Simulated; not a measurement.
# SiS2 (Ibam): further runs

The runs below take SiS2 through relaxation of cell and atoms, with LDA, PBE.

All numbers are computed with an electronic-structure code; they aren't measurements. Logs are shortened: lines on timing, memory, paths and dates and some standing lists are left out, and cuts for length are marked.

## Step 1: The structure

Symmetry: Ibam, No. 72, orthorhombic system. The conventional cell has a = 5.564 Å, b = 9.545 Å, c = 5.552 Å, α = 90.00°, β = 90.00°, γ = 90.00°. S (site symmetry m) has 2 Si at 2.13 Å as nearest neighbours. Around Si (site symmetry 222) lie 4 S at 2.13 Å.

## Step 2: Relaxation of cell and atoms, LDA

Input file input.yaml:

```yaml
crystal:
  lattice:
    - [-2.782, 4.7725, 2.776]
    - [2.782, -4.7725, 2.776]
    - [2.782, 4.7725, -2.776]
  atoms:
    - { symbol: S, position: [0.3818, 0.7088, 0.0906] }
    - { symbol: S, position: [0.6182, 0.2912, 0.9094] }
    - { symbol: S, position: [0.8818, 0.7912, 0.673] }
    - { symbol: S, position: [0.1182, 0.2088, 0.327] }
    - { symbol: Si, position: [0.25, 0.25, 0.0] }
    - { symbol: Si, position: [0.75, 0.75, 0.0] }
hamiltonian:
  xc: lda
  pseudopotentials: { kind: paw }
kpoints:
  mp_grid: { grid: [7, 7, 7] }
scf:
  occupations: { method: fermi_dirac, width: 0.05 }
output:
  forces: true
  stress: true
  eigenvalues: true
relax:
  f_tol: 0.01
  max_steps: 40
  cell: { stress_tol: 0.05 }
```

Potentials or basis: built-in PAW.

Started as:

```sh
$ dft run input.yaml --threads 2 --pin off --max-ram 5632MiB --backend cpu --events-out ev --progress --plain --runs-dir out
```

What it wrote:

```text
Warning: RAYON_NUM_THREADS=2 ignored (pool sized by the plan → 2); use --threads N
Engine: dft, x86_64-unknown-linux-gnu
Pseudopotentials: kind: paw
Pseudopotential: S, paw, valence charge 6, recommended cutoff 420 eV (normal), S.paw
Pseudopotential: Si, paw, valence charge 4, recommended cutoff 420 eV (normal), Si.paw
Functional definition: SPW92
  exchange = slater_x
  correlation = pw_c
Crystal: 6 atoms, lattice volume = 147.429 Å³
Basis set: ecut = 420 eV, 2919 PW (Γ)
Bands: 22, of which v1, the nominal top of the filled ones, is band 16 counted from 1 (15 counted from 0)
Symmetry: 8 space group operations
Space group: Ibam (ITA 72), of the structure as read, at distance tolerance 5.3e-5 Å
k-points: 64 of 343
Non-local potential: S, projectors of the file, l = 0: 2, l = 1: 2, l = 2: 2
Non-local potential: Si, projectors of the file, l = 0: 2, l = 1: 2, l = 2: 2
PAW form: soft (Blöchl's): semilocal exchange-correlation on the pseudo side does not see the compensation charge
PAW frozen core: S, regenerated for the run's functional, and the local potential with it (the file was generated under x = pbe(κ = 0.804, μ = 0.2195149727645171), c = pbe(β = 0.06672455060314922))
PAW frozen core: Si, regenerated for the run's functional, and the local potential with it (the file was generated under x = pbe(κ = 0.804, μ = 0.2195149727645171), c = pbe(β = 0.06672455060314922))
PAW one-centre angular grid: S, 110 points (default); XC on 64 Gauss nodes
PAW one-centre angular grid: Si, 110 points (default); XC on 64 Gauss nodes
Initial density: superposition of atomic densities (neutral atoms: chi_scale 0, normalization atom), corrected by the library's trained network
Initial wavefunctions: pseudopotential atomic-orbital guess
Functional: x = slater, c = lda
SCF iter   1: F=—  HF=-4699.156240 eV  |F-HF|=—  |Δ(HF+E_count)|=         —  Δρ=5.03e-3  dr2=3.34e-2  ethr=1.77e-3  ⟨swp⟩=7.6  Hψ=8832  notcnv=0
preconditioner: auto → Resta (q_TF=auto, 2.115 Å⁻¹)  ε∞=4.0  [insulator: Δε(μ)=2.527 eV  Ē_g=10.063 eV  σ=0.050 eV  W_gap=1.00  n_scr=22 (ndim 8)  ℏωp=17.3 eV  f_vac=0.011  D(μ)=0.00/eV (n_scr^D=0)  ε∞_Penn≈4.0]
SCF iter   2: F=—  HF=-4699.149589 eV  |F-HF|=—  |Δ(HF+E_count)|=   6.65e-3  Δρ=2.66e-3  dr2=7.84e-3  ethr=1.04e-4  ⟨swp⟩=1.3  Hψ=1983  notcnv=0  defer=5
SCF iter   3: F=—  HF=-4699.148056 eV  |F-HF|=—  |Δ(HF+E_count)|=   1.53e-3  Δρ=4.60e-4  dr2=5.14e-4  ethr=2.45e-5  ⟨swp⟩=1.0  Hψ=1305  notcnv=0  defer=5
SCF iter   4: F=—  HF=-4699.148036 eV  |F-HF|=—  |Δ(HF+E_count)|=   2.01e-5  Δρ=1.02e-4  dr2=1.72e-5  ethr=1.61e-6  ⟨swp⟩=2.2  Hψ=2055  notcnv=0  defer=5
SCF iter   5: F=—  HF=-4699.148099 eV  |F-HF|=—  |Δ(HF+E_count)|=   6.36e-5  Δρ=2.81e-5  dr2=1.41e-6  ethr=5.36e-8  ⟨swp⟩=2.6  Hψ=2350  notcnv=0  defer=5
SCF iter   6: F=-4699.148100 eV  HF=-4699.148100 eV  |F-HF|=1.33e-10  |Δ(HF+E_count)|=   9.57e-7  Δρ=4.26e-6  dr2=4.59e-8  ethr=3.13e-10  ⟨swp⟩=9.3  Hψ=7653  notcnv=0
SCF 1 converged in 6 iterations: F = -4699.148100 eV  dr2 = 4.59e-8
relax step   1: F+E_penalty+E_count = -4699.14810023 eV  Δ(F+E_penalty+E_count) = +0.000e0 eV  max|allowed force component| = 1.896e-2 eV/Å  Δτ_max = 0.0000 Å  P = -0.913 GPa  Ω = 147.429 Å³  (6 SCF iters, dr2 threshold 1.00e-7 eV, accepted)
Crystal: 6 atoms, lattice volume = 138.946 Å³
Basis set: ecut = 420 eV, 2699 PW (Γ)
Initial density: handed on by an earlier stage of this run
Initial wavefunctions: those handed on with the density
iter 1 solved again at ethr=5.46e-5 eV; its pass at ethr=3.10e-3 eV (dr2=1.75e-2 eV) is discarded
SCF iter   1: F=—  HF=-4699.182689 eV  |F-HF|=—  |Δ(HF+E_count)|=         —  Δρ=3.66e-3  dr2=1.77e-2  ethr=5.46e-5  ⟨swp⟩=1.1  Hψ=9399  notcnv=0
preconditioner: auto → Resta (q_TF=auto, 2.136 Å⁻¹)  ε∞=4.1  [insulator: Δε(μ)=2.456 eV  Ē_g=10.158 eV  σ=0.050 eV  W_gap=1.00  n_scr=22 (ndim 8)  ℏωp=17.8 eV  f_vac=0.000  D(μ)=0.00/eV (n_scr^D=0)  ε∞_Penn≈4.1]
SCF iter   2: F=—  HF=-4699.177720 eV  |F-HF|=—  |Δ(HF+E_count)|=   4.97e-3  Δρ=1.80e-3  dr2=4.09e-3  ethr=5.46e-5  ⟨swp⟩=2.0  Hψ=2285  notcnv=0
SCF iter   3: F=—  HF=-4699.176459 eV  |F-HF|=—  |Δ(HF+E_count)|=   1.26e-3  Δρ=2.42e-4  dr2=8.23e-5  ethr=1.28e-5  ⟨swp⟩=2.6  Hψ=2481  notcnv=0
SCF iter   4: F=—  HF=-4699.176519 eV  |F-HF|=—  |Δ(HF+E_count)|=   6.05e-5  Δρ=3.82e-5  dr2=2.05e-6  ethr=2.57e-7  ⟨swp⟩=1.5  Hψ=1668  notcnv=0
SCF iter   5: F=-4699.176520 eV  HF=-4699.176521 eV  |F-HF|=1.85e-8  |Δ(HF+E_count)|=   1.38e-6  Δρ=6.12e-6  dr2=7.80e-8  ethr=1.87e-9  ⟨swp⟩=7.7  Hψ=7009  notcnv=0
SCF 2 converged in 5 iterations: F = -4699.176520 eV  dr2 = 7.80e-8
relax step   2: F+E_penalty+E_count = -4699.17652048 eV  Δ(F+E_penalty+E_count) = -2.842e-2 eV  max|allowed force component| = 6.525e-2 eV/Å  Δτ_max = 0.0516 Å  P = -0.313 GPa  Ω = 138.946 Å³  energy of the carried Pulay correction = +1.015e-3 eV  (5 SCF iters, dr2 threshold 6.00e-7 eV, accepted)
Crystal: 6 atoms, lattice volume = 136.157 Å³
Basis set: ecut = 420 eV, 2647 PW (Γ)
iter 1 solved again at ethr=5.94e-6 eV; its pass at ethr=3.10e-3 eV (dr2=1.90e-3 eV) is discarded
[... 52 lines left out ...]
Crystal: 6 atoms, lattice volume = 136.800 Å³
Basis set: ecut = 420 eV, 2667 PW (Γ)
iter 1 solved again at ethr=1.23e-6 eV; its pass at ethr=3.10e-3 eV (dr2=3.94e-4 eV) is discarded
SCF iter   1: F=—  HF=-4699.186202 eV  |F-HF|=—  |Δ(HF+E_count)|=         —  Δρ=6.98e-4  dr2=3.04e-4  ethr=1.23e-6  ⟨swp⟩=3.3  Hψ=9491  notcnv=0
preconditioner: auto → none  [insulator: Δε(μ)=2.499 eV  Ē_g=10.152 eV  σ=0.050 eV  W_gap=1.00  n_scr=14 (ndim 8)  ℏωp=18.0 eV  f_vac=0.000  D(μ)=0.00/eV (n_scr^D=0)  ε∞_Penn≈4.1]
SCF iter   2: F=—  HF=-4699.186152 eV  |F-HF|=—  |Δ(HF+E_count)|=   5.00e-5  Δρ=3.29e-4  dr2=5.89e-5  ethr=9.49e-7  ⟨swp⟩=1.0  Hψ=1408  notcnv=0
SCF iter   3: F=—  HF=-4699.186148 eV  |F-HF|=—  |Δ(HF+E_count)|=   4.03e-6  Δρ=4.03e-5  dr2=2.22e-6  ethr=1.84e-7  ⟨swp⟩=2.0  Hψ=2280  notcnv=0
SCF iter   4: F=—  HF=-4699.186200 eV  |F-HF|=—  |Δ(HF+E_count)|=   5.12e-5  Δρ=8.53e-6  dr2=8.13e-8  ethr=6.95e-9  ⟨swp⟩=2.0  Hψ=2192  notcnv=0
iter 5 did not close the SCF: its close was put off for the readings that it lacked (scf_convergence_deferred on its scf_iter line)
SCF iter   5: F=-4699.186200 eV  HF=-4699.186200 eV  |F-HF|=2.64e-9  |Δ(HF+E_count)|=   1.25e-8  Δρ=1.74e-6  dr2=4.22e-9  ethr=2.54e-10  ⟨swp⟩=2.0  Hψ=2297  notcnv=0
SCF iter   6: F=-4699.186200 eV  HF=-4699.186200 eV  |F-HF|=5.37e-11  |Δ(HF+E_count)|=  9.03e-10  Δρ=4.18e-7  dr2=1.58e-10  ethr=1.32e-11  ⟨swp⟩=2.9  Hψ=5161  notcnv=0
SCF 8 converged in 6 iterations: F = -4699.186200 eV  dr2 = 1.58e-10
relax step   8: F+E_penalty+E_count = -4699.18619952 eV  Δ(F+E_penalty+E_count) = -3.016e-4 eV  max|allowed force component| = 5.945e-4 eV/Å  Δτ_max = 0.0156 Å  P = +0.005 GPa  Ω = 136.800 Å³  energy of the carried Pulay correction = +1.282e-3 eV  (6 SCF iters, dr2 threshold 2.29e-8 eV, accepted)
Initial wavefunctions: pseudopotential atomic-orbital guess (no wavefunctions were taken with the density)
iter 1 solved again at ethr=1.38e-6 eV; its pass at ethr=3.10e-3 eV (dr2=4.42e-4 eV) is discarded
SCF iter   1: F=—  HF=-4699.185592 eV  |F-HF|=—  |Δ(HF+E_count)|=         —  Δρ=6.47e-5  dr2=5.15e-7  ethr=1.38e-6  ⟨swp⟩=3.1  Hψ=12328  notcnv=0
eigensolver tolerance schedule: the retry pair's looser diagonalisation over-reported the residual by 856.24 of it (diagonalisation noise at 0.62 of the residual, at the tolerance the schedule requests for it); recorded, not acted on — ethr = c·dr2/N_el stays at c = 1.0e-1
preconditioner: auto → none  [insulator: Δε(μ)=2.499 eV  Ē_g=10.153 eV  σ=0.050 eV  W_gap=1.00  n_scr=14 (ndim 8)  ℏωp=18.0 eV  f_vac=0.000  D(μ)=0.00/eV (n_scr^D=0)  ε∞_Penn≈4.1]
SCF iter   2: F=—  HF=-4699.185593 eV  |F-HF|=—  |Δ(HF+E_count)|=   8.68e-7  Δρ=3.25e-5  dr2=1.30e-7  ethr=1.61e-9  ⟨swp⟩=2.4  Hψ=2337  notcnv=0
SCF iter   3: F=—  HF=-4699.185593 eV  |F-HF|=—  |Δ(HF+E_count)|=   3.42e-7  Δρ=2.00e-6  dr2=1.38e-8  ethr=4.07e-10  ⟨swp⟩=2.0  Hψ=2242  notcnv=0
SCF iter   4: F=—  HF=-4699.185593 eV  |F-HF|=—  |Δ(HF+E_count)|=   4.00e-9  Δρ=4.38e-7  dr2=2.38e-10  ethr=4.32e-11  ⟨swp⟩=2.0  Hψ=2111  notcnv=0
iter 5 did not close the SCF: its close was put off for the readings that it lacked (scf_convergence_deferred on its scf_iter line)
SCF iter   5: F=-4699.185593 eV  HF=-4699.185593 eV  |F-HF|=9.09e-13  |Δ(HF+E_count)|=  6.09e-11  Δρ=1.11e-7  dr2=5.55e-12  ethr=1.00e-12  ⟨swp⟩=2.7  Hψ=2532  notcnv=0
SCF iter   6: F=-4699.185593 eV  HF=-4699.185593 eV  |F-HF|=9.09e-13  |Δ(HF+E_count)|=  3.64e-12  Δρ=1.48e-8  dr2=3.19e-13  ethr=1.00e-12  ⟨swp⟩=3.5  Hψ=4891  notcnv=0
SCF 9 converged in 6 iterations: F = -4699.185593 eV  dr2 = 3.19e-13
relax step   9: F+E_penalty+E_count = -4699.18559287 eV  Δ(F+E_penalty+E_count) = +6.067e-4 eV  max|allowed force component| = 5.200e-4 eV/Å  Δτ_max = 0.0000 Å  P = +0.001 GPa  Ω = 136.800 Å³  stress off target by 9.72e-3 GPa  SCF on the basis re-selected at this cell (its energy is not comparable with the rows above)  (6 SCF iters)
basis re-selected at this cell: Δ(F+E_penalty+E_count) = +6.067e-4 eV, ΔP = -0.003 GPa vs the last step (what re-selecting the basis moved, of the pressure what is left beyond the Pulay correction that the steps carried, after the strain that the cell walked since its last selection, with what the two solves' SCF thresholds leave and, on support functions, any second-order correction that the steps lacked; it is no measure of the basis error at this ecutwfc). The dense FFT grid was sized anew with the basis: this SCF ran on 40×40×40 points, the steps before it on 45×45×45, so part of this shift can come from that change (see relax.cell in the input reference). This SCF's stress stands 9.72e-3 GPa from its target on what of the cell is left free (relax.cell.stress_tol is 5.00e-2 GPa) and its largest allowed force component is 5.20e-4 eV/Å (relax.f_tol is 1.00e-2 eV/Å): within both
SCF converged after 6 iterations
Free energy (F): -4699.185593 eV
Harris-Foulkes:  -4699.185593 eV  (|F-HF|=9.09e-13)
Internal energy: -4699.185593 eV  (E = F + TS)
E sigma→0 (E₀):  -4699.185593 eV
Fermi energy:    4.745279 eV
--- Per-component energies (eV) ---
  E_band       = -67.847843
  E_kinetic    = 516.323717
  E_local      = -775.233599  (includes V_loc(G=0)·N_el)
  E_nonlocal   = 170.373260
  E_hartree    = 247.911438
  E_xc         = -496.033506
  E_vxc        = -447.083537  (∫ρ·V_xc dr)
  E_paw        = -3247.662337  (= ΣΔE_a)
  E_vpaw       = -28.050571  (= ΣTr[D̂ρ^β])
  E_aug_tail   = 0.000016  (compensation charges beyond the density's cutoff)
  E_ewald      = -1115.646034
  E_core_change = 0.781452  (= ΣΔE_core)
  E_smearing   = -0.000000  (= −TS)
  E_closure    = 0.000000  (closes the sum)
  Σ components = -4699.185593   (vs F -4699.185593, Δ=0.00e0)
--- Forces (eV/Å), atoms counted from 1 ---
  atom   1  S     -0.00050846     0.00051997     0.00000000
  atom   2  S      0.00050846    -0.00051997     0.00000000
  atom   3  S      0.00050846     0.00051997     0.00000000
  atom   4  S     -0.00050846    -0.00051997     0.00000000
  atom   5  Si    -0.00000000     0.00000000     0.00000000
  atom   6  Si     0.00000000    -0.00000000     0.00000000
  max |Σ_I F_I| component: 0.00e0 eV/Å
--- Stress (GPa, compression-positive) ---
        0.009725      -0.000000      -0.000000
       -0.000000      -0.008961       0.000000
       -0.000000       0.000000       0.003029
  P = ⅓ Tr σ = 0.0013 GPa (0.013 kbar)
--- Band table (eV; the first three rows and the last of 64) ---
  k-point 0: bands = ["-11.3393", "-9.0776", "-8.5425", "-8.2251", "-4.1093", "-2.6102", "-1.6690", "-0.7185", "-0.6505", "0.2081", "0.2987", "1.6377", "1.9524", "2.6968", "2.7847", "3.0044", "6.5551", "7.2934", "7.3031", "9.3347", "9.7722", "9.7888"]
  k-point 1: bands = ["-11.3050", "-9.0842", "-8.5763", "-8.2776", "-4.1328", "-2.5454", "-1.6444", "-0.6989", "-0.5819", "0.2332", "0.4125", "1.7072", "1.8936", "2.4530", "2.7880", "2.9562", "6.7882", "7.3783", "7.5775", "8.9869", "9.2916", "9.6266"]
  k-point 2: bands = ["-11.2223", "-9.0947", "-8.6888", "-8.3662", "-4.1829", "-2.4012", "-1.5408", "-0.7489", "-0.3038", "0.1936", "0.8164", "1.5689", "1.7280", "1.9839", "2.7594", "3.1663", "7.3669", "7.4101", "8.0232", "8.3979", "8.8690", "9.0315"]
  k-point 63: bands = ["-11.0226", "-9.1404", "-8.8159", "-8.6802", "-4.3944", "-2.0577", "-0.9599", "-0.2498", "0.1798", "0.8753", "1.0041", "1.2439", "1.3301", "1.4106", "2.0295", "3.3811", "6.0727", "7.1463", "7.3967", "8.6990", "8.7844", "9.2211"]
--- Relaxed structure (8 steps of the walk, 8 accepted, 1 SCFs on fresh bases) ---
  F+E_penalty+E_count = -4699.18559287 eV   max|allowed force component| = 5.200e-4 eV/Å   (the final SCF, on the basis selected at the relaxed cell)
  cell:  # Å, volume = 136.8003 Å³
    - [-2.8601510992997596, 4.343645346521264, 2.7528572504705915]
    - [2.8601510992997596, -4.343645346521264, 2.7528572504705915]
    - [2.8601510992997596, 4.343645346521264, -2.7528572504705915]
  atoms:
    - { symbol: S, position: [0.3729224051935306, 0.708219678566696, 0.08114208376022669] }
    - { symbol: S, position: [0.6270775948064694, 0.2917803214333039, 0.9188579162397733] }
    - { symbol: S, position: [0.8729224051935307, 0.7917803214333038, 0.6647027266268346] }
    - { symbol: S, position: [0.12707759480646932, 0.20821967856669601, 0.3352972733731654] }
    - { symbol: Si, position: [0.24999999999999997, 0.24999999999999997, -4.7290669410658e-19] }
    - { symbol: Si, position: [0.7499999999999999, 0.7499999999999999, -4.7290669410658e-19] }
```

Wall time 2.5 min (2 threads of Intel Xeon at 2.50GHz (Skylake/Cascade Lake), shared host); peak memory 0.53 GiB.

Results:

```
Free energy                            : -4699.1856 eV
Relaxed volume                         : 22.80 Å³/atom
Relaxed cell                           : a = 5.884 Å, b = 5.884 Å, c = 5.884 Å, α = 121.84°, β = 84.85°, γ = 124.21°
Space group after relaxing (to 0.05 Å) : Ibam (No. 72)
Energy gained by relaxing              : 6.2 meV/atom
Ionic steps                            : 9
Pressure after relaxing                : 0.0 GPa
Band gap on the k mesh                 : 2.50 eV, indirect (least direct gap 2.69 eV)
```

Step by step:
```
step  energy change (eV)  largest force (eV/Å)  volume (Å³)
   1              0.0000                0.0190       147.43
   2             -0.0284                0.0820       138.95
   3             -0.0323                0.0361       136.16
   4             -0.0331                0.0169       136.67
   5             -0.0348                0.0014       136.62
   6             -0.0372                0.0260       136.47
   7             -0.0378                0.0134       136.62
   8             -0.0381                0.0008       136.80
   9             -0.0375                0.0007       136.80
```

Final structure:
```
CELL_PARAMETERS angstrom
-2.86015 4.34365 2.75286
2.86015 -4.34365 2.75286
2.86015 4.34365 -2.75286
ATOMIC_POSITIONS crystal
S 0.37292 0.70822 0.08114
S 0.62708 0.29178 0.91886
S 0.87292 0.79178 0.66470
S 0.12708 0.20822 0.33530
Si 0.25000 0.25000 0.00000
Si 0.75000 0.75000 0.00000
```

Levels at points of the mesh, in eV from the valence-band top:
```tsv
k point	band 12	band 13	band 14	band 15	band 16	band 17	band 18	band 19	band 20	band 21
(0.00, 0.00, 0.00)	-1.83	-1.52	-0.77	-0.69	-0.47	3.08	3.82	3.83	5.86	6.30
```

Caveat: odd divisions of the mesh miss points on the zone boundary, where band edges often lie, so the gap on the mesh can be too wide; the plane-wave basis is chosen anew once the cell has moved, so the energies of steps on either side of that aren't comparable; the PAW data sets come from PBE, with cores solved anew for the run's functional, which leaves a small shift of forces and pressure.

[end of part 1 of 2]
